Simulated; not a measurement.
# LaNiO3 (R-3c): other levels of theory at one geometry, part 2 of 3

Aim: keep the cell of LaNiO3 (R-3c) fixed and change the level of theory, to see how the gap, the moments and the pressure move.

DFT at several levels, plane waves, PAW.

**3. PBE+U with U = 6 eV on Ni 3d**

input.yaml reads:

```yaml
crystal:
  lattice:
    - [2.8000336041, 1.6166001552, 4.3985228517]
    - [-2.8000336041, 1.6166001552, 4.3985228517]
    - [0.0, -3.2332003101, 4.3985228518]
  atoms:
    - { symbol: La, position: [0.25, 0.25, 0.25] }
    - { symbol: La, position: [0.75, 0.75, 0.75] }
    - { symbol: Ni, position: [0.0, 0.0, 0.0], spin: 1.52 }
    - { symbol: Ni, position: [0.5, 0.5, 0.5], spin: 1.52 }
    - { symbol: O, position: [0.8180520803, 0.6819479197, 0.25] }
    - { symbol: O, position: [0.25, 0.8180520803, 0.6819479197] }
    - { symbol: O, position: [0.6819479197, 0.25, 0.8180520803] }
    - { symbol: O, position: [0.1819479197, 0.3180520803, 0.75] }
    - { symbol: O, position: [0.75, 0.1819479197, 0.3180520803] }
    - { symbol: O, position: [0.3180520803, 0.75, 0.1819479197] }
basis:
  ecutwfc: 420
  ecutrho_ratio: 4
kpoints:
  mp_grid: { grid: [6, 6, 6] }
hamiltonian:
  xc: pbe
  hubbard: { sites: [{ species: Ni, l: d, u_eff: 6.0 }] }
scf:
  occupations: { method: gaussian, width: 0.05 }
  lower_state_search: "off"
output:
  forces: true
  stress: true
  eigenvalues: true
  populations: true
  hubbard: { sites: [{ species: La, l: f }, { species: Ni, l: d }] }
  dos: { projected: true, de: 0.02 }
magnetization:
  spin_polarized: true
checkpoint:
  read: start.run
  write: ck
  compress: false
  write_wavefunctions: false
  write_every: 100000
```

start.run holds the state of a PBE+U run on this cell.

On the command line:

```
> dft run input.yaml --threads 4 --pin off --max-ram 8192MiB --backend cpu --events-out ev --progress --plain --runs-dir out
```

Output:

```text
Warning: checkpoint.read: the saved state's DFT+U term is not this run's: site 2 `u_ev`: saved 6.2, current 6. As far as this difference goes, the run starts from the state. It converges under its own deck, and can end on the saved state's solution where another lies lower in energy: compare its result with that of a run that reads no state
Warning: RAYON_NUM_THREADS=4 ignored (pool sized by the plan → 4); use --threads N
La: projections on atomic orbitals take those of the free atom [Kr 4d10] 4f0 5s2 5p6 5d1 6s2, of charge +0.00 (hamiltonian.pseudopotentials.projection_atoms); the dataset's partial waves leave at most 1.9e-5 of an orbital's norm unspanned inside its sphere
Ni: projections on atomic orbitals take those of the free atom [Ne] 3s2 3p6 3d8 4s2, of charge +0.00 (hamiltonian.pseudopotentials.projection_atoms); the dataset's partial waves leave at most 1.6e-6 of an orbital's norm unspanned inside its sphere
O: projections on atomic orbitals take those of the free atom [He] 2s2 2p4, of charge +0.00 (hamiltonian.pseudopotentials.projection_atoms); the dataset's partial waves leave at most 1.9e-8 of an orbital's norm unspanned inside its sphere
Engine: dft, x86_64-unknown-linux-gnu
Pseudopotentials: kind: paw
Pseudopotential: La, paw, valence charge 11, recommended cutoff 420 eV (normal), La.paw
Pseudopotential: Ni, paw, valence charge 18, recommended cutoff 420 eV (normal), Ni.paw
Pseudopotential: O, paw, valence charge 6, recommended cutoff 420 eV (normal), O.paw
Functional definition: PBE
  parameter kappa = 0.804
  parameter beta = 0.06672455060314922
  exchange = pbe_x(kappa = kappa, mu = beta*pi^2/3)
  correlation = pbe_c(beta = beta)
Crystal: 10 atoms, lattice volume = 119.460 Å³
Basis set: ecut = 420 eV, 2337 PW (Γ), exchange–correlation on 80×80×80 points (8 copies of the dense FFT grid, shifted against one another)
Bands: 59, of which v1, the nominal top of the filled ones, is band 47 counted from 1 (46 counted from 0)
Symmetry: 12 space group operations
Space group: R-3c (ITA 167), of the structure as read, at distance tolerance 4.9e-5 Å
Magnetic group: BNS 167.103 (UNI 1333), of the structure as read, at distance tolerance 4.9e-5 Å
k-points: 32 of 216
Non-local potential: La, projectors of the file, l = 0: 3, l = 1: 2, l = 2: 2, l = 3: 3
Non-local potential: Ni, projectors of the file, l = 0: 3, l = 1: 2, l = 2: 3, l = 3: 1
Non-local potential: O, projectors of the file, l = 0: 2, l = 1: 2, l = 2: 1
PAW form: soft (Blöchl's): semilocal exchange-correlation on the pseudo side does not see the compensation charge
PAW one-centre angular grid: La, 590 points (default); XC on 64 Gauss nodes
PAW one-centre angular grid: Ni, 590 points (default); XC on 64 Gauss nodes
PAW one-centre angular grid: O, 110 points (default); XC on 64 Gauss nodes
Initial density: read from a saved state, or passed on in memory by an earlier SCF of this step, an earlier step, the calling program or the single point that the run made first
Starting moments: Σ|m| = 3.04 μB on 2 of 10 sites; this step starts from the density that it was given
Initial wavefunctions: pseudopotential atomic-orbital guess
Functional: x = pbe(κ = 0.804, μ = 0.2195149727645171), c = pbe(β = 0.06672455060314922)
iter 1 solved again at ethr=4.03e-8 eV; its pass at ethr=3.10e-3 eV (dr2=3.79e-5 eV) is discarded
SCF iter   1: F=—  HF=-27586.462656 eV  |F-HF|=—  |Δ(HF+E_count)|=         —  Δρ=6.92e-4 (↑6.92e-4 ↓6.41e-4)  dr2=1.71e-5  dr2_m=4.75e-4  M=2.000 μB ∫|m|=3.810 μB  β_m=0.30  ethr=4.03e-8  ⟨swp⟩=4.2  Hψ=25338  notcnv=0
preconditioner: auto → Kerker (q_TF=auto, 2.621 Å⁻¹)  [metal: Δε(μ)=0.054 eV  Ē_g=11.091 eV  σ=0.050 eV  W_gap=0.45  n_scr=26 (ndim 8)  ℏωp=29.2 eV  f_vac=0.000  D(μ)=1.82/eV (n_scr^D=14)]
spin=Collinear: Kerker preconditioning applied to the charge; magnetization (m = ρ↑ − ρ↓) channel mixes plain (no charge-response kernel on spin).
SCF iter   2: F=—  HF=-27586.462791 eV  |F-HF|=—  |Δ(HF+E_count)|=   1.34e-4  Δρ=5.81e-4 (↑5.22e-4 ↓5.81e-4)  dr2=1.07e-5  dr2_m=3.28e-4  M=2.000 μB ∫|m|=3.805 μB  β_m=0.51  ethr=1.82e-8  ⟨swp⟩=2.0  Hψ=5872  notcnv=0
SCF iter   3: F=—  HF=-27586.463084 eV  |F-HF|=—  |Δ(HF+E_count)|=   2.93e-4  Δρ=3.66e-4 (↑3.66e-4 ↓7.24e-5)  dr2=7.62e-5  dr2_m=4.00e-5  M=2.000 μB ∫|m|=3.788 μB  β_m=0.51  ethr=1.13e-8  ⟨swp⟩=2.5  Hψ=7363  notcnv=0
SCF iter   4: F=—  HF=-27586.463090 eV  |F-HF|=—  |Δ(HF+E_count)|=   6.56e-6  Δρ=4.76e-5 (↑3.74e-5 ↓4.76e-5)  dr2=6.25e-6  dr2_m=9.81e-7  M=2.000 μB ∫|m|=3.781 μB  β_m=0.68  ethr=1.13e-8  ⟨swp⟩=2.0  Hψ=6791  notcnv=0
SCF iter   5: F=—  HF=-27586.463091 eV  |F-HF|=—  |Δ(HF+E_count)|=   1.20e-6  Δρ=2.52e-5 (↑1.72e-5 ↓2.52e-5)  dr2=1.05e-6  dr2_m=2.65e-7  M=2.000 μB ∫|m|=3.780 μB  β_m=0.84  ethr=6.65e-9  ⟨swp⟩=2.3  Hψ=4953  notcnv=0
SCF iter   6: F=—  HF=-27586.463094 eV  |F-HF|=—  |Δ(HF+E_count)|=   2.87e-6  Δρ=2.24e-5 (↑1.68e-5 ↓2.24e-5)  dr2=6.62e-7  dr2_m=1.01e-7  M=2.000 μB ∫|m|=3.780 μB  β_m=0.92  ethr=1.11e-9  ⟨swp⟩=2.0  Hψ=5868  notcnv=0
SCF iter   7: F=—  HF=-27586.463096 eV  |F-HF|=—  |Δ(HF+E_count)|=   2.12e-6  Δρ=1.61e-5 (↑9.05e-6 ↓1.61e-5)  dr2=2.47e-7  dr2_m=4.16e-8  M=2.000 μB ∫|m|=3.780 μB  β_m=0.96  ethr=7.04e-10  ⟨swp⟩=2.0  Hψ=6773  notcnv=0
SCF iter   8: F=—  HF=-27586.463097 eV  |F-HF|=—  |Δ(HF+E_count)|=   1.21e-6  Δρ=1.29e-5 (↑9.15e-6 ↓1.29e-5)  dr2=3.25e-7  dr2_m=1.75e-8  M=2.000 μB ∫|m|=3.780 μB  β_m=0.98  ethr=2.63e-10  ⟨swp⟩=2.0  Hψ=6206  notcnv=0
SCF iter   9: F=-27586.463098 eV  HF=-27586.463098 eV  |F-HF|=2.81e-8  |Δ(HF+E_count)|=   6.34e-7  Δρ=3.70e-6 (↑3.52e-6 ↓3.70e-6)  dr2=5.04e-8  dr2_m=1.20e-9  M=2.000 μB ∫|m|=3.780 μB  ethr=1.06e-10  ⟨swp⟩=3.6  Hψ=14602  notcnv=0
SCF 1 converged in 9 iterations: F = -27586.463098 eV  dr2 = 5.04e-8
SCF converged after 9 iterations
Magnetization: 2.0000 μB (48.0000 up, 46.0000 down)
Absolute magnetization: 3.7781 μB (∫|ρ↑−ρ↓|, with the PAW one-centre terms)
Spin contamination: 0.6718 ħ² per cell (⟨S²⟩ above its minimum at these occupations)
Per-site moments (μB) at R_I (Å): [(0.0038992867012173707, 0.9978116695745411), (0.00389928670121744, 0.9978116695745411), (1.36619647954836, 0.8216745390875192), (1.3661964795483592, 0.8216745390875193), (-0.1359579715223248, 0.8216745390875195), (-0.13595797152232494, 0.8216745390875192), (-0.13595797152232483, 0.8216745390875193), (-0.13595797152232483, 0.8216745390875195), (-0.135957971522325, 0.8216745390875193), (-0.13595797152232494, 0.8216745390875194)]
Free energy (F): -27586.463098 eV
Harris-Foulkes:  -27586.463098 eV  (|F-HF|=2.81e-8)
Internal energy: -27586.460889 eV  (E = F + TS)
E sigma→0 (E₀):  -27586.461994 eV
Entropy (-TS):   -0.002209 eV (-0.221 meV/atom)
Fermi energy:    11.562839 eV
--- Per-component energies (eV) ---
  E_band       = -742.933326
  E_kinetic    = 1981.004061
  E_local      = -11671.314623  (includes V_loc(G=0)·N_el)
  E_nonlocal   = 1750.751194
  E_hartree    = 4845.284289
  E_xc         = -889.292576
  E_vxc        = -1076.481488  (∫ρ·V_xc dr)
  E_hubbard    = 3.144939  (on-site DFT+U / exact-exchange correction)
  E_vhub       = -42.859185  (the Hubbard potential's part of the band-sum identity)
  E_paw        = -15032.615935  (= ΣΔE_a)
  E_vpaw       = -1374.642081  (= ΣTr[D̂ρ^β])
  E_aug_tail   = 0.015503  (compensation charges beyond the density's cutoff)
  E_ewald      = -8573.437742
  E_smearing   = -0.002209  (= −TS)
  E_closure    = -0.000000  (closes the sum)
  Σ components = -27586.463098   (vs F -27586.463098, Δ=0.00e0)
--- Forces (eV/Å), atoms counted from 1 ---
  atom   1  La     0.00000000     0.00000000    -0.00000000
  atom   2  La    -0.00000000    -0.00000000     0.00000000
  atom   3  Ni     0.00000000     0.00000000     0.00000000
  atom   4  Ni     0.00000000     0.00000000     0.00000000
  atom   5  O     -0.00165753    -0.00000000     0.00000000
  atom   6  O      0.00082877    -0.00143546     0.00000000
  atom   7  O      0.00082877     0.00143546    -0.00000000
  atom   8  O      0.00165753     0.00000000    -0.00000000
  atom   9  O     -0.00082877     0.00143546    -0.00000000
  atom  10  O     -0.00082877    -0.00143546     0.00000000
  max |Σ_I F_I| component: 4.55e-18 eV/Å
--- Stress (GPa, compression-positive) ---
       -0.315586      -0.000000      -0.000000
        0.000000      -0.315586       0.000000
       -0.000000       0.000000      -0.166726
  P = ⅓ Tr σ = -0.2660 GPa (-2.660 kbar)
--- Band table (eV; the first three rows and the last of 64) ---
  k-point 0 ↑: bands = ["-92.8060", "-92.8060", "-53.1836", "-53.1836", "-53.1833", "-53.1833", "-53.1176", "-53.1174", "-18.8486", "-18.6737", "-6.0000", "-5.4097", "-5.4097", "-5.3343", "-5.3343", "-4.9080", "-2.9167", "-2.4210", "-2.3733", "-2.3733", "-2.1677", "-2.1677", "4.7750", "4.7750", "5.4673", "5.9192", "5.9192", "6.0802", "6.4812", "6.4812", "6.4869", "7.0191", "7.0191", "7.9367", "7.9367", "8.2579", "9.7102", "10.1250", "10.1250", "10.3039", "10.3039", "10.3486", "10.4180", "10.6049", "10.6049", "10.9747", "10.9747", "11.3086", "12.9114", "12.9114", "15.7640", "15.7640", "15.9649", "15.9649", "16.0050", "16.0755", "16.0894", "16.2362", "16.2584"]
  k-point 1 ↑: bands = ["-92.8060", "-92.8060", "-53.1836", "-53.1836", "-53.1833", "-53.1833", "-53.1176", "-53.1174", "-18.8357", "-18.6848", "-6.1008", "-5.5942", "-5.4529", "-5.3430", "-5.2105", "-4.9336", "-2.8288", "-2.5345", "-2.2021", "-2.1969", "-2.1166", "-2.0470", "4.8519", "4.8576", "5.6197", "5.8630", "5.9277", "6.1000", "6.4135", "6.4345", "6.4397", "6.6257", "6.6697", "7.6437", "8.3624", "8.5999", "9.4568", "9.8117", "10.1200", "10.2055", "10.2564", "10.3190", "10.4735", "10.6402", "10.6741", "10.7210", "11.0691", "11.3384", "12.6715", "12.7220", "15.8103", "15.8153", "15.9427", "15.9665", "15.9951", "16.0800", "16.1197", "16.1855", "16.2133"]
  k-point 2 ↑: bands = ["-92.8060", "-92.8060", "-53.1835", "-53.1835", "-53.1834", "-53.1833", "-53.1176", "-53.1174", "-18.8015", "-18.7152", "-6.2129", "-5.9205", "-5.4724", "-5.4007", "-5.0877", "-4.9832", "-2.6673", "-2.5518", "-2.0433", "-2.0255", "-1.8618", "-1.8041", "5.0827", "5.1046", "5.6747", "5.9256", "5.9611", "6.0715", "6.1253", "6.1820", "6.2399", "6.3036", "6.3280", "7.1870", "8.9733", "9.0800", "9.2042", "9.5694", "9.8163", "9.8980", "10.0722", "10.3151", "10.3568", "10.3810", "10.6450", "10.7337", "11.2915", "11.4896", "12.1342", "12.2593", "15.8664", "15.9065", "15.9333", "15.9624", "16.0026", "16.0928", "16.1091", "16.1352", "16.1671"]
  k-point 31 ↓: bands = ["-90.9932", "-90.9932", "-51.4031", "-51.4031", "-51.4031", "-51.4031", "-51.3703", "-51.3703", "-18.7523", "-18.7523", "-6.0986", "-6.0986", "-5.5699", "-5.5699", "-5.5699", "-5.5699", "-2.0456", "-2.0456", "-2.0456", "-2.0456", "-1.9050", "-1.9050", "6.3639", "6.3639", "6.7106", "6.7106", "6.7106", "6.7106", "6.9329", "6.9329", "8.1573", "8.1573", "8.1573", "8.1573", "9.5807", "9.5807", "9.7271", "9.7271", "9.7271", "9.7271", "10.1993", "10.1993", "10.3693", "10.3693", "10.3693", "10.3693", "14.7800", "14.7800", "14.7800", "14.7800", "16.0370", "16.0370", "16.0370", "16.0370", "16.0388", "16.0388", "16.1400", "16.1400", "16.1906"]
Occupation matrices written to <dir>
--- Löwdin populations: 10 sites ---
  site symbol       q [e]    m [muB]
     0     La     10.1136     0.0262
     1     La     10.1136     0.0262
     2     Ni     16.6832     1.4011
     3     Ni     16.6832     1.4011
     4      O      6.6831    -0.1458
     5      O      6.6831    -0.1458
     6      O      6.6831    -0.1458
     7      O      6.6831    -0.1458
     8      O      6.6831    -0.1458
     9      O      6.6831    -0.1458
  spilling = 0.003275 (of n_electrons = 94.000000)
--- Occupation matrices: 4 shells (run DFT+U table (all-electron-ortho-atomic); ε = 5.09e-3) ---
  La0 f_4F: site group D3 (32)
  La0 f_4F up     Tr n = 0.1270  λ = 0.011 0.011 0.011 0.015 0.025 0.025 0.029  [4× z3 0.25 A2(0.50) | 3× x(x2-3y2) 0.33 E(0.67)]
  La0 f_4F dn     Tr n = 0.1236  λ = 0.010 0.011 0.011 0.014 0.024 0.024 0.029  [4× z3 0.25 A2(0.50) | 3× x(x2-3y2) 0.33 E(0.67)]
  La1 f_4F: site group D3 (32)
  La1 f_4F up     Tr n = 0.1270  λ = 0.011 0.011 0.011 0.015 0.025 0.025 0.029  [4× z3 0.25 A2(0.50) | 3× x(x2-3y2) 0.33 E(0.67)]
  La1 f_4F dn     Tr n = 0.1236  λ = 0.010 0.011 0.011 0.014 0.024 0.024 0.029  [4× z3 0.25 A2(0.50) | 3× x(x2-3y2) 0.33 E(0.67)]
  Ni2 d_3D: site group C3i (-3)
  Ni2 d_3D up     Tr n = 4.7958  λ = 0.903 0.903 0.996 0.997 0.997  [2× xz 0.31 (Eg 1.00) Eg(1.00) | 3× z2 0.33 (T2g 1.00) Eg(0.67)]
  Ni2 d_3D dn     Tr n = 3.3957  λ = 0.205 0.205 0.995 0.996 0.996  [2× xz 0.33 (Eg 0.99) Eg(1.00) | 3× z2 0.33 (T2g 1.00) Eg(0.67)]
  Ni3 d_3D: site group C3i (-3)
  Ni3 d_3D up     Tr n = 4.7958  λ = 0.903 0.903 0.996 0.997 0.997  [2× xz 0.31 (Eg 1.00) Eg(1.00) | 3× z2 0.33 (T2g 1.00) Eg(0.67)]
  Ni3 d_3D dn     Tr n = 3.3957  λ = 0.205 0.205 0.995 0.996 0.996  [2× xz 0.33 (Eg 0.99) Eg(1.00) | 3× z2 0.33 (T2g 1.00) Eg(0.67)]
  Tr n, λ and their labels are of the run-group-symmetrised matrices; stabiliser: 12 of 24 elements of G0×{1,Θ} (closed), max defect 4.3e-15 at τ = 1.1e-3
```

Run time: 17 s. Hardware: 4 threads of AMD EPYC 7R43 (Zen 3), shared host; peak memory 0.94 GiB.

In short: volume 11.946 Å³/atom, pressure -0.27 GPa, a metal on this mesh, moments in the atoms' spheres Ni 1.37; O -0.14 μB.

States per cell in windows of 1 eV (zero at the Fermi level), total and by projection:

| from | to | up | down | O 2p | Ni 3d |
| --- | --- | --- | --- | --- | --- |
| -7 | -6 | 2.66 | 0.01 | 0.67 | 1.88 |
| -6 | -5 | 7.18 | 2.68 | 2.36 | 6.78 |
| -5 | -4 | 1.16 | 5.27 | 2.01 | 3.93 |
| -4 | -3 | 1.65 | 4.04 | 4.08 | 1.07 |
| -3 | -2 | 3.23 | 1.83 | 3.43 | 0.71 |
| -2 | -1 | 6.37 | 7.71 | 10.91 | 1.51 |
| -1 | 0 | 3.68 | 2.46 | 5.34 | 0.34 |
| 0 | 1 | 1.63 | 0.00 | 1.27 | 0.27 |
| 1 | 2 | 0.43 | 0.00 | 0.33 | 0.08 |
| 2 | 3 | 0.00 | 1.56 | 0.13 | 1.33 |
| 3 | 4 | 0.00 | 1.96 | 0.37 | 1.35 |

The projection uses the shells of the potentials' files: it has no valence p orbitals on Ni, so such weight is missing from the shares.

The shells' filling, with natural orbitals sorted by occupation:

| shell | channel | electrons | over 0.8 | 0.2 to 0.8 | under 0.2 |
| --- | --- | --- | --- | --- | --- |
| Ni 3d (atom 3) | up | 4.80 | 5 | 0 | 0 |
| Ni 3d (atom 3) | down | 3.40 | 3 | 2 | 0 |

(Continued in part 3 of 3.)
